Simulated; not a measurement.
## YN: distorted cells

These are results of an electronic-structure code, DFT PBE, scalar-relativistic, plane waves, PAW, not measurements.

Plane waves to 420 eV, a k mesh through Γ of 10×10×10 on the computed 2-atom cell and Gaussian smearing (0.02 eV); no spin polarisation.

Reference cell:

```xyz
2
Lattice="0.0000 2.6480 2.6480 2.6480 0.0000 2.6480 2.6480 2.6480 0.0000" Properties=species:S:1:pos:R:3 pbc="T T T"
Y     0.0000    0.0000    0.0000
N     3.9720    3.9720    3.9720
```

Each variant moves atoms of this cell by the vectors given, if any (Å), and then applies a symmetric strain (tensor components, Cartesian axes). The reference cell isn't relaxed at this level. Energies are per atom at zero smearing, counted from the lowest variant. Pressure is positive in compression.

1. strain (xx yy zz yz xz xy, %) 0.70 0.70 0.80 -2.94 -2.94 -6.00; moves: Y1 (0.019, 0.019, -0.014); N2 (-0.019, -0.019, 0.014)
2. no strain; moves: N2 (0.144, 0.029, 0.030)
3. strain (xx yy zz yz xz xy, %) -4.16 -4.16 -2.66 0.00 0.00 0.00
4. strain (xx yy zz yz xz xy, %) 1.53 0.03 0.03 0.00 0.00 0.00
5. no strain; moves: Y1 (0.000, 0.000, 0.090)
6. strain (xx yy zz yz xz xy, %) -1.18 -1.18 -1.18 0.00 0.00 0.00
7. strain (xx yy zz yz xz xy, %) 4.28 4.28 4.28 0.00 0.00 0.00
8. strain (xx yy zz yz xz xy, %) 1.47 1.47 1.47 -1.00 -1.00 -1.00; moves: Y1 (0.017, 0.017, 0.017); N2 (-0.017, -0.017, -0.017)

```csv
result,ΔE (meV/atom),P (GPa),largest force (eV/Å),gap on mesh (eV)
A,12.1,-0.70,0.70,2.00
B,41.7,0.01,1.24,1.96
C,67.1,13.88,0.00,2.24
D,0.0,3.03,0.00,2.13
E,88.0,-1.22,0.94,1.96
F,0.2,-2.75,0.00,1.98
G,19.4,-5.50,0.24,1.92
H,104.3,-11.68,0.00,1.72
```

Problem. Which variant gave which result?

Solution. A is 5, B is 2, C is 3, D is 6, E is 1, F is 4, G is 8, H is 7.

This zinc-blende form isn't the usual stable structure of the compound.

Run times: 8 timed runs behind this (PBE single point; inputs of 2 atoms) took 3.9 to 34 s of wall time each (median 7.6 s), on one thread (processor not recorded). Launch command: `dft run input.yaml --threads 1 --pin off --max-ram 1331MiB --backend cpu --events-out ev --progress --plain --runs-dir out`. The program was a development build.
